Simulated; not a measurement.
# CsI (Pm-3m): a series of runs

Aim: see how the results for CsI move with the level of theory and the settings. Levels: PBE, PBE-LDA, LDA. Tasks: single point.

Program: an electronic-structure code. These are calculated values, not measurements. Logs are shortened: lines on timing, memory, paths and dates and some standing lists are left out, and cuts for length are marked.

### Step 1. The crystal as given

The structure is cubic, space group Pm-3m (No. 221). Conventional cell: a = 4.567 Å, b = 4.567 Å, c = 4.567 Å, α = 90.00°, β = 90.00°, γ = 90.00°. Cs (site symmetry m-3m) is surrounded by 8 I at 3.95 Å. I (site symmetry m-3m) is surrounded by 8 Cs at 3.95 Å.

### Step 2. Single point, PBE

File input.yaml:

```yaml
crystal:
  lattice:
    - [4.5667, 0.0, 0.0]
    - [0.0, 4.5667, 0.0]
    - [0.0, 0.0, 4.5667]
  atoms:
    - { symbol: Cs, position: [0.0, 0.0, 0.0] }
    - { symbol: I, position: [0.5, 0.5, 0.5] }
kpoints:
  mp_grid: { grid: [4, 4, 4] }
scf:
  occupations: { method: fermi_dirac, width: 0.04 }
hamiltonian:
  xc: pbe
  pseudopotentials: { kind: all_electron, lapw: { basis_error: 0.003 } }
output:
  forces: true
  stress: true
  eigenvalues: true
```

Potentials or basis: all-electron LAPW, scalar-relativistic.

The run is started by

```sh
> dft run input.yaml --threads 1 --pin off --max-ram 2560MiB --backend cpu --events-out ev --progress --plain --runs-dir out
```

Standard output:

```text
Warning: RAYON_NUM_THREADS=1 ignored (pool sized by the plan → 1); use --threads N
LAPW: plane waves up to 4.543 Å⁻¹, error target 3.0e-3 eV per atom; small_component_spin mean_spin; I in spheres of 1.963 Å, 23 of its electrons in bands, Dirac shells []; Cs in spheres of 1.992 Å, 25 of its electrons in bands, Dirac shells [] (how accurate: hamiltonian.pseudopotentials.lapw.basis_error, Limitations)
Engine: dft, x86_64-unknown-linux-gnu
Pseudopotentials: kind: all_electron
Pseudopotential: Cs, LAPW, valence charge 25, lapw/all_electron/scalar/gaussian/Cs, Koelling and Harmon's equation, gaussian nucleus
Pseudopotential: I, LAPW, valence charge 23, lapw/all_electron/scalar/gaussian/I, Koelling and Harmon's equation, gaussian nucleus
Functional definition: PBE
  parameter kappa = 0.804
  parameter beta = 0.06672455060314922
  exchange = pbe_x(kappa = kappa, mu = beta*pi^2/3)
  correlation = pbe_c(beta = beta)
Crystal: 2 atoms, lattice volume = 95.237 Å³
Basis set: ecut = 78.63857954189012 eV, 147 PW (Γ), exchange–correlation at level 2
Bands: 29, of which v1, the nominal top of the filled ones, is band 24 counted from 1 (23 counted from 0)
Symmetry: 48 space group operations
Space group: Pm-3m (ITA 221), of the structure as read, at distance tolerance 4.6e-5 Å
k-points: 10 of 64
Non-local potential: Cs, projectors of the file, none
Non-local potential: I, projectors of the file, none
Initial density: superposition of atomic densities (chi_scale 0.1, normalization cell, long waves kept (reshape's long-wave potential 0.00 eV rms))
Initial wavefunctions: plane waves of lowest kinetic energy (no species holds an atomic orbital)
Functional: x = pbe(κ = 0.804, μ = 0.2195149727645171), c = pbe(β = 0.06672455060314922)
iter 1 solved again at ethr=5.38e-4 eV; its pass at ethr=1.00e-1 eV (dr2=2.58e-1 eV) is discarded
SCF iter   1: F=—  HF=-405530.632896 eV  |F-HF|=—  |Δ(HF+E_count)|=         —  Δρ=8.73e-3  dr2=2.58e-1  ethr=5.38e-4  ⟨swp⟩=3.0  Hψ=1748  notcnv=0
preconditioner: auto → Resta (q_TF=auto, 2.434 Å⁻¹)  ε∞=2.6  [insulator: Δε(μ)=4.332 eV  Ē_g=11.290 eV  σ=0.040 eV  W_gap=1.00  n_scr=26 (ndim 8)  ℏωp=14.2 eV  f_vac=0.051  D(μ)=0.00/eV (n_scr^D=0)  ε∞_Penn≈2.6]
SCF iter   2: F=—  HF=-405530.498509 eV  |F-HF|=—  |Δ(HF+E_count)|=   1.34e-1  Δρ=4.65e-3  dr2=7.91e-2  ethr=5.38e-4  ⟨swp⟩=2.4  Hψ=992  notcnv=0
SCF iter   3: F=—  HF=-405530.494175 eV  |F-HF|=—  |Δ(HF+E_count)|=   4.33e-3  Δρ=2.41e-3  dr2=2.25e-2  ethr=1.65e-4  ⟨swp⟩=2.1  Hψ=964  notcnv=0
iter 4 solved again at ethr=1.67e-6 eV; its pass at ethr=4.69e-5 eV (dr2=8.03e-4 eV) is discarded
SCF iter   4: F=—  HF=-405530.498346 eV  |F-HF|=—  |Δ(HF+E_count)|=   4.17e-3  Δρ=4.86e-4  dr2=8.03e-4  ethr=1.67e-6  ⟨swp⟩=2.0  Hψ=1571  notcnv=0
SCF iter   5: F=—  HF=-405530.498409 eV  |F-HF|=—  |Δ(HF+E_count)|=   6.23e-5  Δρ=1.15e-4  dr2=1.33e-5  ethr=1.67e-6  ⟨swp⟩=3.1  Hψ=998  notcnv=0
SCF iter   6: F=—  HF=-405530.498436 eV  |F-HF|=—  |Δ(HF+E_count)|=   2.75e-5  Δρ=3.31e-5  dr2=1.23e-6  ethr=2.77e-8  ⟨swp⟩=3.0  Hψ=990  notcnv=0
SCF iter   7: F=—  HF=-405530.498407 eV  |F-HF|=—  |Δ(HF+E_count)|=   2.98e-5  Δρ=1.74e-5  dr2=3.67e-7  ethr=2.56e-9  ⟨swp⟩=3.0  Hψ=1016  notcnv=0
SCF iter   8: F=-405530.498408 eV  HF=-405530.498408 eV  |F-HF|=3.73e-8  |Δ(HF+E_count)|=   9.81e-7  Δρ=3.57e-6  dr2=2.18e-8  ethr=7.65e-10  ⟨swp⟩=3.0  Hψ=1000  notcnv=0
SCF 1 converged in 8 iterations: F = -405530.498408 eV  dr2 = 2.18e-8
SCF converged after 8 iterations
Free energy (F): -405530.498408 eV
Harris-Foulkes:  -405530.498408 eV  (|F-HF|=3.73e-8)
Internal energy: -405530.498408 eV  (E = F + TS)
E sigma→0 (E₀):  -405530.498408 eV
Fermi energy:    7.951178 eV
--- Per-component energies (eV) ---
  E_band       = -2574.995974
  E_kinetic    = 430198.525845
  E_xc         = -10182.769995
  E_electrostatic = -825546.254257  (all electrons and nuclei)
  E_smearing   = -0.000000  (= −TS)
  E_closure    = 0.000000  (closes the sum)
  E_atoms      = -405525.091687  (free atoms, spherical and without spin; not in F)
  Σ components = -405530.498408   (vs F -405530.498408, Δ=0.00e0)
  Basis errors (estimates in eV, not in F): energy 9.3e-4 per atom: plane waves 8.5e-4 (4.5e-4 summed), levels above the bands 1.7e-55, relativity 1.9e-8, radial functions 6.9e-5, core shells 2.1e-6; eigenvalues (radial functions only) 1.4e-4; not estimated: angular momenta, meshes, grids; target (lapw.basis_error) 3.0e-3; muffin-tin radii I 1.963 Å, Cs 1.992 Å
--- Forces (eV/Å), atoms counted from 1 ---
  atom   1  Cs    -0.00000000    -0.00000000     0.00000000
  atom   2  I      0.00000000     0.00000000    -0.00000000
  max |Σ_I F_I| component: 1.56e-31 eV/Å
--- Stress (GPa, compression-positive) ---
        0.773606       0.000000       0.000000
        0.000000       0.773606       0.000000
        0.000000       0.000000       0.773606
  P = ⅓ Tr σ = 0.7736 GPa (7.736 kbar)
--- Band table (eV; the first three rows and the last of 10) ---
  k-point 0: bands = ["-148.2909", "-148.2909", "-148.2909", "-114.1137", "-114.1137", "-114.1137", "-61.8159", "-61.8159", "-61.8140", "-61.8140", "-61.8140", "-36.9094", "-36.9094", "-36.9094", "-36.9080", "-36.9080", "-14.3957", "-4.6761", "-1.0992", "-1.0992", "-1.0992", "5.8917", "5.8917", "5.8917", "9.8651", "10.1716", "10.1716", "13.7592", "13.7592"]
  k-point 1: bands = ["-148.2909", "-148.2909", "-148.2909", "-114.1137", "-114.1137", "-114.1137", "-61.8159", "-61.8159", "-61.8140", "-61.8140", "-61.8140", "-36.9094", "-36.9094", "-36.9094", "-36.9080", "-36.9079", "-14.3834", "-4.6815", "-1.1749", "-1.0676", "-1.0676", "5.0438", "5.8179", "5.8179", "10.5339", "10.9809", "11.4233", "13.6409", "13.6409"]
  k-point 2: bands = ["-148.2909", "-148.2909", "-148.2909", "-114.1137", "-114.1137", "-114.1137", "-61.8159", "-61.8159", "-61.8140", "-61.8140", "-61.8140", "-36.9094", "-36.9094", "-36.9094", "-36.9079", "-36.9078", "-14.3709", "-4.6902", "-1.2345", "-1.0354", "-1.0354", "4.4246", "5.7408", "5.7408", "11.1871", "12.4791", "12.7143", "12.7176", "13.8921"]
  k-point 9: bands = ["-148.2909", "-148.2909", "-148.2909", "-114.1137", "-114.1137", "-114.1137", "-61.8159", "-61.8159", "-61.8140", "-61.8140", "-61.8140", "-36.9095", "-36.9095", "-36.9095", "-36.9077", "-36.9077", "-14.3277", "-4.4023", "-1.3506", "-1.3506", "-1.3506", "4.6777", "4.6777", "4.6777", "13.1647", "13.1647", "13.1647", "13.8490", "13.8490"]
```

Wall time 1.6 s (1 thread of Intel Xeon 6975P-C (Granite Rapids), shared host); peak memory 0.27 GiB.

What came out:

* Free energy: -405530.4984 eV
* Pressure: 0.8 GPa
* Band gap on the k mesh: 3.89 eV, indirect (least direct gap 3.97 eV)

Caveat: spin-orbit coupling is left out, which moves the levels of the heavy elements. A k mesh can miss the band edges.

### Step 3. Single point, PBE-LDA, spin-orbit coupling, no magnetisation (volume scaled by 1.15)

File input.yaml:

```yaml
crystal:
  lattice:
    - [4.7844838825, 0.0, 0.0]
    - [0.0, 4.7844838825, 0.0]
    - [0.0, 0.0, 4.7844838825]
  atoms:
    - { symbol: Cs, position_ang: [0.0, 0.0, 0.0] }
    - { symbol: I, position_ang: [2.3922419412, 2.3922419412, 2.3922419412] }
kpoints:
  mp_grid: { grid: [4, 4, 4] }
scf:
  occupations: { method: fermi_dirac, width: 0.01 }
hamiltonian:
  xc: { exchange: pbe, correlation: lda }
  pseudopotentials: { kind: all_electron, lapw: { basis_error: 0.002 } }
magnetization:
  noncollinear: true
  spin_orbit: true
output:
  forces: true
  stress: true
  eigenvalues: true
```

Potentials or basis: all-electron LAPW, relativistic spinors.

The run is started by

```sh
> dft run input.yaml --threads 1 --pin off --max-ram 2560MiB --backend cpu --events-out ev --progress --plain --runs-dir out
```

Wall time 9.8 s (1 thread of Intel Xeon 6975P-C (Granite Rapids), shared host); peak memory 0.37 GiB.

Results (log left out):

* Free energy: -405818.1748 eV
* Pressure: 0.8 GPa
* Band gap on the k mesh: 3.46 eV, direct

Levels at points of the mesh, in eV from the valence-band top:
```csv
k point,band 44,band 45,band 46,band 47,band 48,band 49,band 50,band 51,band 52,band 53
"(0.00, 0.00, 0.00)",-1.02,0.00,0.00,0.00,0.00,3.46,3.46,4.27,4.27,4.27
"(0.00, 0.00, -0.50)",-1.61,-0.57,-0.57,-0.09,-0.09,5.07,5.07,5.95,5.95,5.98
"(0.00, -0.50, -0.50)",-1.38,-0.71,-0.71,-0.08,-0.08,4.16,4.16,4.77,4.77,5.86
"(-0.50, -0.50, -0.50)",-1.73,-0.94,-0.94,-0.94,-0.94,6.49,6.49,6.84,6.84,6.87
```

### Step 4. Single point, LDA, collinear spin, ferromagnetic start (cell strained at random at fixed volume)

File input.yaml:

```yaml
crystal:
  lattice:
    - [4.543657, -0.004344, 0.011779]
    - [-0.004344, 4.566183, 0.016788]
    - [0.011779, 0.016788, 4.590476]
  atoms:
    - { symbol: Cs, position_ang: [0.0, 0.0, 0.0], spin: 1.0 }
    - { symbol: I, position_ang: [2.275546, 2.2893135, 2.3095215] }
kpoints:
  mp_grid: { grid: [6, 6, 6] }
scf:
  occupations: { method: gaussian, width: 0.05 }
hamiltonian:
  xc: lda
  pseudopotentials:
    kind: all_electron
    lapw: { basis_error: 0.0005 }
    nuclear_model: point
magnetization:
  spin_polarized: true
  initial_magnetization: 1.0
  spin_locking: { lock_magnetization: hard }
output:
  forces: true
  stress: true
  eigenvalues: true
```

Potentials or basis: all-electron LAPW, point nuclei.

The run is started by

```sh
> dft run input.yaml --threads 1 --pin off --max-ram 2560MiB --backend cpu --events-out ev --progress --plain --runs-dir out
```

Wall time 36 s (1 thread of Intel Xeon 6975P-C (Granite Rapids), shared host); peak memory 0.68 GiB.

The run converged. Its results:

- Free energy: -405220.0304 eV
- Pressure: -0.7 GPa
- Absolute moment: 1.00 μB per cell
- Site moments: Cs +0.21; I +0.57 μB

Caveat: the total moment is fixed, so each spin has its own Fermi level. The run has no spin-orbit coupling, so splittings on Cs, I are missing.

### Step 5. Summary

| level | potentials or basis | spin | fixed moment (μB) | cell | k mesh | cutoff (eV) | smearing | basis error allowed | gap on the mesh (eV) | pressure (GPa) |
| --- | --- | --- | --- | --- | --- | --- | --- | --- | --- | --- |
| PBE | all-electron LAPW, scalar-relativistic | off | - | as given | 4 × 4 × 4 | 79 | fermi-dirac 0.04 eV | 0.003 eV/atom | 3.89 | 0.8 |
| PBE-LDA | all-electron LAPW, relativistic spinors | SOC, no magnetisation | - | volume scaled by 1.15 | 4 × 4 × 4 | 75 | fermi-dirac 0.01 eV | 0.002 eV/atom | 3.46 | 0.8 |
| LDA | all-electron LAPW, point nuclei | collinear, ferromagnetic start | 1.0 | cell strained at random at fixed volume | 6 × 6 × 6 | 100 | gaussian 0.05 eV | 0.0005 eV/atom | - | -0.7 |

Alike in all rows: task single point.

Caveats: spin-orbit coupling is left out, which moves the levels of the heavy elements (some runs); the total moment is fixed, so each spin has its own Fermi level (some runs).

Compare energies only between runs with the same functional and basis.
